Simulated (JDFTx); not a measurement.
Runs of JDFTx 1.7.0 (patched build) on SnSe. Symmetry: Fm-3m, No. 225, cubic system. Conventional cell: a = 6.020 Å, b = 6.020 Å, c = 6.020 Å, α = 90.00°, β = 90.00°, γ = 90.00°. Sn (site symmetry m-3m) has 6 Se at 3.01 Å as nearest neighbours. Around Se (site symmetry m-3m) lie 6 Sn at 3.01 Å. Measurements of this composition are mostly on another form, of space group No. 62.

```tsv
task	level	potentials or basis	cell	k mesh	cutoff (eV)	smearing	max SCF steps	SCF threshold on the energy	solver of the electrons	further solve for the empty bands	band ratio of the Davidson solver	mesh quality	gap on the mesh (eV)	pressure (GPa)	relaxed volume (Å³/atom)
relaxation of cell and atoms	SCAN	SG15-PBE-1.2 with smoothed tails	relaxed	3 × 3 × 3	1088	fermi-dirac 0.05 eV	100	1e-09 Ha	scf	no	-	coarse	-	0.0	(a)
single point	LDA	PseudoDojo-SR-LDA-0.4.1-standard with smoothed tails	as given	8 × 8 × 8	1170	fermi-dirac 0.05 eV	100	1e-09 Ha	scf	yes	-	not flagged	0.61	(b)	-
single point	PBEsol	PseudoDojo-SR-PBEsol-0.4.1-standard with smoothed tails	the cell as VASP's run set it	8 × 8 × 8	1170	gaussian 0.1 eV	100	1e-09 Ha	scf	yes	-	not flagged	0.64	-1.9	-
single point	PBEsol	PseudoDojo-SR-PBEsol-0.4.1-standard with smoothed tails	atoms moved at random, drawn with an rms of 0.05 Å	8 × 8 × 8	1170	fermi-dirac 0.05 eV	100	1e-09 Ha	scf	yes	-	not flagged	0.64	-1.9	-
single point	PBEsol	PseudoDojo-SR-PBEsol-0.4.1-standard with smoothed tails	as given	8 × 8 × 8	1170	fermi-dirac 0.05 eV	100	1e-09 Ha	scf	yes	-	not flagged	0.64	-1.9	-
single point	PBEsol	PseudoDojo-SR-PBEsol-0.4.1-standard with smoothed tails	as given	8 × 8 × 8	1170	gaussian 0.1 eV	100	1e-09 Ha	scf	yes	-	not flagged	0.64	-1.9	-
relaxation of cell and atoms	r2SCAN	SG15-PBE-1.2 with smoothed tails	relaxed	3 × 3 × 3	1088	fermi-dirac 0.05 eV	100	1e-09 Ha	scf	no	-	coarse	-	0.0	26.26
relaxation of cell and atoms	TPSS	SG15-PBE-1.2 with smoothed tails	relaxed	3 × 3 × 3	1088	fermi-dirac 0.05 eV	100	1e-09 Ha	scf	no	-	coarse	-	0.0	26.73
```

Alike in all rows: no spin polarisation.

Q: Estimate the missing entries.

A: (a) 25.98; (b) -3.4.

Caveats: some runs use coarse meshes; the empty levels aren't tightly converged (some runs); spin-orbit coupling is left out, which moves the levels of the heavy elements (some runs); the potentials were made for another functional, which shifts forces and pressure (some runs).

A k mesh can miss the band edges, and the runs leave out spin-orbit coupling on Se, Sn.

The runs don't all hold the same shells in valence.

Wall time of the runs with 2 atoms in the input: r2SCAN cell relaxation, 1.9 min; TPSS cell relaxation, 2 min; SCAN cell relaxation, 2.5 min; LDA single point, 2.5 min; PBEsol single point (4 runs), 2.1 to 24 min each. They ran on one thread of various Arm Neoverse and Intel Xeon processors. Launch command: `jdftx -c 1 -i SnSe.in -o SnSe.out`. Each time covers all that its run computed. The hosts were shared with other jobs, which can slow a run.
